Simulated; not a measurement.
A plane-wave DFT run (scalar-relativistic PAW potentials unless the input names others): input and command.

```yaml
crystal:
  lattice:
    - [6.0233342682, 2.0077780894, 4.0155561788]
    - [-6.0233342682, -2.0077780894, 4.0155561788]
    - [2.0077780894, -6.0233342682, -4.0155561788]
  atoms:
    - { symbol: Al, position: [0.1, 0.2, 0.8] }
    - { symbol: Al, position: [0.6, 0.2, 0.8] }
    - { symbol: Al, position: [0.1, 0.7, 0.8] }
    - { symbol: Al, position: [0.2, 0.4, 0.6] }
    - { symbol: Al, position: [0.3, 0.1, 0.4] }
    - { symbol: Al, position: [0.55, 0.85, 0.9] }
    - { symbol: Al, position: [0.65, 0.55, 0.7] }
    - { symbol: Al, position: [0.75, 0.25, 0.5] }
    - { symbol: Al, position: [0.0, 0.0, 0.0] }
    - { symbol: Al, position: [0.25, 0.75, 0.5] }
    - { symbol: Al, position: [0.35, 0.45, 0.3] }
    - { symbol: Al, position: [0.45, 0.15, 0.1] }
    - { symbol: Al, position: [0.7, 0.9, 0.6] }
    - { symbol: Al, position: [0.8, 0.6, 0.4] }
    - { symbol: Al, position: [0.9, 0.3, 0.2] }
    - { symbol: Al, position: [0.4, 0.8, 0.2] }
    - { symbol: Al, position: [0.5, 0.5, 1.0] }
    - { symbol: Al, position: [0.85, 0.95, 0.3] }
    - { symbol: Al, position: [0.95, 0.65, 0.1] }
basis:
  ecutwfc: 420
kpoints:
  mp_grid: { grid: [4, 4, 4], kspacing: 0.3 }
hamiltonian:
  xc: pbesol
scf:
  occupations: { method: gaussian, width: 0.1 }
  max_iter: 75
output:
  forces: true
  eigenvalues: true
  stress: true
relax:
  adjacent_minimum: "off"
  f_tol: 0.02
  max_steps: 60
  escape_saddle: false
```

```bash
dft run input.yaml --threads 4 --pin off --max-ram 9216MiB --backend cpu --events-out ev --progress --plain --runs-dir out
```

Problem. What is wrong with this input?

Solution. The program refuses it, because of a mesh typed together with a spacing (kpoints.mp_grid.kspacing: not typed → 0.3). Without that key it is accepted.

Abridged log:
```
Error: invalid value for `kpoints.mp_grid.kspacing`: mutually exclusive with `grid` — set one or the other
```